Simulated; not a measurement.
# LaAs₂

Computed with an electronic-structure code (plane waves, PAW, 420 eV cutoff): PBE, scalar-relativistic, no spin polarisation, 6×4×4 k-mesh, Gaussian smearing of 0.05 eV; PAW files: the program's generated set soft_2.

```xyz
12
Lattice="4.2491 0.0000 -0.0151 0.0000 6.9729 0.0000 -3.1025 0.0000 10.3160" Properties=species:S:1:pos:R:3 pbc="T T T"
As    1.4400    2.4418    1.7702
As    1.2579    5.9282    3.3727
As   -0.2933    4.5311    8.5307
As   -0.1112    1.0447    6.9282
As   -0.2113    4.3434    4.6356
As    2.9092    0.8570    0.5073
As    1.3580    2.6295    5.6653
As   -1.7625    6.1159    9.7936
La    3.4365    4.7648    1.4112
La   -0.7386    1.2783    3.7317
La   -2.2898    2.2081    8.8897
La    1.8852    5.6946    6.5692
```

The chain of runs began from a structure of the Materials Project database, expanded in volume; all values here are this work's own. Such entries can be computed or ordered models and not known phases.

The run above is the reference. The same cell was run again with other input settings; several of them aren't fit for production, so the rows show the settings' effect and aren't properties of the material.

| keys changed | outcome | ΔE (meV/atom) | P (GPa) | gap on the mesh (eV) | cell moment (μB) | largest force component (eV/Å) | SCF iterations | rough core-seconds | new warnings |
| --- | --- | --- | --- | --- | --- | --- | --- | --- | --- |
| none (reference) | converged | 0.0 | 0.0 | 0.16 | – | 0.006 | – | – | – |
| hamiltonian.hubbard: {"sites": [{"species": "La", "l": "f", "u_eff": 8.0}], "double_counting": "amf"} | converged | – | 0.0 | 0.16 | – | 0.006 | 11 | 130 | – |
| hamiltonian.dispersion: "d4" | converged | – | -2.4 | 0.16 | – | 0.012 | 7 | 60 | – |
| hamiltonian.pseudopotentials: {"kind": "nc"}; basis.ecutwfc: 420 → "800 eV" | converged | – | 0.0 | 0.10 | – | 0.026 | 9 | 400 | cutoff below recommended |
| basis.ecutwfc: 420 → "200 eV"; scf.occupations.method: "gaussian" → "cold"; scf.occupations.width: 0.05 → 0.1; scf.convergence.dr2_threshold: 1e-08 | converged | 3451.0 | 0.2 | 0.13 | – | 0.135 | 9 | 26 | cutoff below recommended; stress scf threshold loose |
| basis.xc_grid: 4; scf.occupations.width: 0.05 → null; scf.occupations.method: "gaussian" → "tetrahedron_uncorrected"; accuracy: "high" | converged | 0.0 | 0.0 | 0.16 | – | 0.006 | 10 | 110 | band table not solved further |
| scf.occupations.method: "gaussian" → "fermi_dirac"; scf.occupations.width: 0.05 → 0.005 | converged | 0.0 | 0.0 | 0.16 | – | 0.006 | 7 | 100 | – |

ΔE is the energy with the smearing extrapolated to zero. It is left out where the change alters the Hamiltonian or the spin treatment. The varied runs start from atomic densities (corrected by the program's trained start where that serves), with the default search for lower states unless a row changes it.

Question: What happens with these changes: basis.ecutwfc: 420 → "450 eV"?

Answer: outcome converged, ΔE (meV/atom) -0.2, P (GPa) 0.0, gap on the mesh (eV) 0.16, largest force component (eV/Å) 0.006, SCF iterations 7, rough core-seconds 60.

Question: What happens with these changes: scf.lower_state_search: "standard"; hamiltonian.xc: "pbe" → "r2scan"; total_charge: 1?

Answer: outcome converged, P (GPa) 1.4, gap on the mesh (eV) metal, largest force component (eV/Å) 0.331, SCF iterations 8, rough core-seconds 120, new warnings cutoff below recommended.

Other pseudopotential files need their own cutoff; where it is too low, pressure and moments show the cutoff and not the files.

The pair part of a dispersion correction pulls inward (a three-body part mostly pushes out), and in metals and ionic crystals with large ions it often overbinds.

1 further run (cut off, refused for memory, with changed atoms or starts, or in doubt) is left out.

Of the reference: No spin–orbit coupling, a notable omission for heavy elements.

Hardware for the timed runs behind this: 4 threads of Arm Neoverse V2. The hosts were shared, and the program was a development build.
